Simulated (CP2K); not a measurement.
**NbRu in CP2K: convergence with cutoff ry**

Input of the first run (cutoff ry 90 Ry); the others differ in this setting and in those tied to it:

Contents of nbru_converge.inp:

```
&GLOBAL
  PROJECT nbru_converge
  RUN_TYPE ENERGY_FORCE
  PRINT_LEVEL LOW
&END GLOBAL
&FORCE_EVAL
  METHOD QS
  STRESS_TENSOR ANALYTICAL
  &DFT
    BASIS_SET_FILE_NAME BASIS_MOLOPT_UZH
    POTENTIAL_FILE_NAME POTENTIAL_UZH
    &MGRID
      CUTOFF 90
      REL_CUTOFF 60
      NGRIDS 4
    &END MGRID
    &QS
      METHOD GPW
      EPS_DEFAULT 1.0E-9
    &END QS
    &KPOINTS
      SCHEME MONKHORST-PACK 6 6 6
      GAMMA_CENTERED T
      SYMMETRY T
      SYMMETRY_BACKEND SPGLIB
    &END KPOINTS
    &SCF
      SCF_GUESS ATOMIC
      EPS_SCF 1.0E-6
      MAX_SCF 100
      ADDED_MOS 16
      CHOLESKY OFF
      EPS_EIGVAL 1.0E-7
      &DIAGONALIZATION ON
        ALGORITHM STANDARD
      &END DIAGONALIZATION
      &MIXING ON
        METHOD BROYDEN_MIXING
        ALPHA 0.4
        BETA 1.5
        NBUFFER 8
      &END MIXING
      &SMEAR ON
        METHOD FERMI_DIRAC
        ELECTRONIC_TEMPERATURE [K] 1160.452
      &END SMEAR
    &END SCF
    &XC
      &XC_FUNCTIONAL
        &GGA_X_RPBE
        &END GGA_X_RPBE
        &GGA_C_PBE
        &END GGA_C_PBE
      &END XC_FUNCTIONAL
    &END XC
    &PRINT
      &KPOINTS ON
      &END KPOINTS
      &MULLIKEN ON
      &END MULLIKEN
      &MO ON
        ENERGIES T
        OCCUPATION_NUMBERS T
        &EACH
          QS_SCF 0
        &END EACH
        ADD_LAST NUMERIC
      &END MO
    &END PRINT
  &END DFT
  &SUBSYS
    &CELL
      A 3.1840000000 0.0000000000 0.0000000000
      B 0.0000000000 3.1840000000 0.0000000000
      C 0.0000000000 0.0000000000 3.1840000000
      PERIODIC XYZ
    &END CELL
    &COORD
      SCALED
      Ru  0.5040010000 0.4907860000 0.5053860000
      Nb  -0.0043670000 0.0167850000 0.0055210000
    &END COORD
    &KIND Ru
      BASIS_SET DZVP-MOLOPT-PBE-GTH-q16
      POTENTIAL GTH-PBE-q16
    &END KIND
    &KIND Nb
      BASIS_SET DZVP-MOLOPT-PBE-GTH-q13
      POTENTIAL GTH-PBE-q13
    &END KIND
    &PRINT
      &ATOMIC_COORDINATES ON
      &END ATOMIC_COORDINATES
      &CELL ON
      &END CELL
      &SYMMETRY ON
      &END SYMMETRY
    &END PRINT
  &END SUBSYS
  &PRINT
    &FORCES ON
    &END FORCES
    &STRESS_TENSOR ON
    &END STRESS_TENSOR
  &END PRINT
&END FORCE_EVAL
```

Potentials or basis: POTENTIAL_UZH Ru GTH-PBE-q16, Nb GTH-PBE-q13; DZVP-MOLOPT-PBE-GTH basis.

Command:

```bash
$ OMP_NUM_THREADS=1 cp2k.psmp -i nbru_converge.inp -o nbru_converge.out
```

The cell isn't the ideal one: atoms moved at random, drawn with an rms of 0.05 Å.

Hardware: 1 thread of Arm Neoverse V2 (shared host).

**Question.** The values tried are 90 Ry, 140 Ry, 190 Ry, 250 Ry, 320 Ry, 380 Ry, 450 Ry, 560 Ry, 720 Ry, loosest first. From which on does the energy stay within 1 meV/atom of the tightest run that finished?

**Answer.** From 190 Ry on.

```csv
cutoff ry,"energy less the tightest run, at zero smearing (meV/atom)",pressure (GPa),largest force (eV/Å),SCF cycles,CPU time (s),peak memory (GiB)
90 Ry,-16.23,4.61,-,13,43,0.25
140 Ry,-3.42,4.35,0.364,13,40,0.26
190 Ry,-0.80,4.27,0.344,13,40,0.26
250 Ry,0.06,4.23,0.352,13,43,0.27
320 Ry,0.03,4.23,0.350,13,46,0.27
380 Ry,-0.01,4.23,0.349,13,47,0.29
450 Ry,-0.01,4.23,0.352,13,41,0.3
560 Ry,-0.01,4.23,0.352,13,42,0.3
720 Ry,0.00,4.23,0.352,13,45,0.34
```

Against the tightest run, the pressure stays within 0.1 GPa from 190 Ry on; the largest force stays within 0.005 eV/Å from 250 Ry on. The tightest run that finished is the yardstick and may itself not be fully converged.

Caveat, for the tightest run too: the potentials were made for another functional, which shifts forces and pressure; the basis of atomic orbitals isn't converged, which shifts pressures, moduli and gaps.
